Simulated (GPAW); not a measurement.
I:

```
I
1.0
     3.63503   -2.39502    0.00000
     3.63503    2.39502    0.00000
     0.00000    0.00000    9.79344
I
4
Direct
  0.64930 0.35070 0.38440
  0.14930 0.85070 0.11560
  0.35070 0.64930 0.61560
  0.85070 0.14930 0.88440
```

* Program: GPAW 26.7.0
* Task: relaxation of cell and atoms
* Functional: PBEsol
* Dispersion: D3(BJ)+ATM
* Potentials or basis: PAW data sets generated in the run's folder for this functional
* Cutoff: 600 eV
* Basis: pw
* k mesh: 5 × 5 × 2
* Occupations: fermi-dirac, width 0.05 eV
* Spin: no spin polarisation

At the start: pressure -0.6 GPa; volume 42.63 Å³/atom.

Question: How do energy, volume and symmetry change on relaxing?

Answer: Over 24 steps the energy falls by 85.6 meV/atom and the volume is 36.26 Å³/atom (-14.9 %); space group Cmce (No. 64, to 0.05 Å).

The path:
| step | energy change (eV) | largest force (eV/Å) | pressure (GPa) | volume (Å³) |
| --- | --- | --- | --- | --- |
| 1 | 0.0000 | 0.9022 | -0.63 | 170.52 |
| 2 | -0.0431 | 0.6786 | -1.03 | 170.22 |
| 3 | -0.1366 | 0.1046 | -1.99 | 167.94 |
| 4 | -0.1706 | 0.1112 | -2.17 | 165.52 |
| 5 | -0.2068 | 0.3277 | -1.96 | 161.10 |
| 6 | -0.2325 | 0.3984 | -1.49 | 157.62 |
| 7 | -0.2703 | 0.3346 | -0.48 | 152.96 |
| 8 | -0.2848 | 0.2156 | 0.09 | 151.44 |
| 9 | -0.2886 | 0.2040 | 0.08 | 151.40 |
| 10 | -0.3124 | 0.2007 | 0.00 | 149.83 |
| 11 | -0.3262 | 0.1755 | -0.03 | 147.50 |
| 12 | -0.3331 | 0.0880 | -0.02 | 145.58 |
| 13 | -0.3348 | 0.0227 | 0.01 | 144.88 |
| 14 | -0.3349 | 0.0203 | 0.02 | 144.83 |
| 15 | -0.3354 | 0.0313 | 0.04 | 144.74 |
| 16 | -0.3363 | 0.0572 | 0.06 | 144.63 |
| 17 | -0.3383 | 0.0878 | 0.08 | 144.51 |
| 18 | -0.3406 | 0.0887 | 0.07 | 144.49 |
| 19 | -0.3420 | 0.0433 | 0.05 | 144.65 |
| 20 | -0.3424 | 0.0095 | 0.04 | 144.83 |
| 21 | -0.3424 | 0.0071 | 0.03 | 144.86 |
| 22 | -0.3424 | 0.0056 | 0.02 | 144.88 |
| 23 | -0.3425 | 0.0053 | 0.01 | 144.94 |
| 24 | -0.3425 | 0.0070 | -0.01 | 145.06 |

Final structure:
```
I
1.0
     3.52338   -2.13642    0.00000
     3.52338    2.13642    0.00000
     0.00000   -0.00001    9.63534
I
4
Direct
  0.67702 0.32298 0.37657
  0.17702 0.82298 0.12343
  0.32298 0.67702 0.62343
  0.82298 0.17702 0.87657
```

Caveat: the real-space grid changes only in steps as the cell moves.

Run time: a run of the GPAW calculation behind this (4 atoms in its input) took 7 min of wall time on one thread of Intel Xeon 6975P-C (Granite Rapids). The host was shared with other jobs.
